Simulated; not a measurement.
**V2H: frozen-core PAW against all-electron methods**

```
V H
1.0
     2.21345   -1.46955    0.00000
     2.21345    1.46955    0.00000
    -0.56451    0.00000    4.39284
V H
2 1
Direct
  0.26961 0.26961 0.73227
  0.73039 0.73039 0.26773
  0.00000 0.00000 0.00000
```

Atom numbers follow the list: V1, V2, H3.

The cell is the one relaxed in the Materials Project (mp-642644), not relaxed further here; entries there can be hypothetical.

Spin polarisation is left out, and whether a magnetic state lies lower isn't shown here.

Methods: DFT, PBE, PAW with the program's default frozen-core files, scalar-relativistic; DFT, PBE, all-electron PAW with datasets made for the crystal, scalar-relativistic; DFT, PBE, all-electron LAPW, scalar-relativistic.

For PAW: a Γ-centred 15×15×8 k mesh, Fermi–Dirac smearing of 0.03 eV, cutoff 420 eV, no spin polarisation. The crystal-made all-electron datasets (AE datasets) take a cutoff of 380 eV at this cell. LAPW targets a basis error of 1 meV/atom. The runs share mesh, smearing and spin set-up. Plane-wave (PAW) pressures include the program's estimate of the Pulay term.

Stress and pressure are positive in compression.

In a metal, gradients converge slowly with the k mesh: the values move by tens of per cent from one mesh to another, at times in sign, so only the comparison on one mesh counts.

Levels count from the Fermi level.

```csv
quantity,PAW,AE datasets,LAPW
pressure (GPa),2.39,2.33,2.33
stress xx (GPa),2.12,2.08,2.08
stress yy (GPa),2.51,2.43,2.43
stress zz (GPa),2.53,2.47,2.48
stress xz (GPa),0.16,0.14,0.13
"force on V1, x (eV/Å)",0.029,0.031,0.031
highest filled level at D2 (eV),-0.838,-0.838,-0.838
lowest empty level at D2 (eV),1.292,1.292,1.292
highest filled level at Γ (eV),-0.995,-0.994,-0.994
lowest empty level at Γ (eV),0.006,0.007,0.007
highest filled level at M2 (eV),-1.892,-1.892,-1.892
lowest empty level at M2 (eV),0.314,0.313,0.313
field gradient Vzz at V1 (10²¹ V/m²),0.51,0.51,–
field gradient Vzz at H3 (10²¹ V/m²),1.14,1.14,–
```

PAW's pressure differs from the LAPW value by +0.06 GPa.

Timing: 3 timed runs behind this (inputs of 3 atoms) took 45 s to 2.2 min of wall time each, on one thread (processor not recorded). The program was a development build.
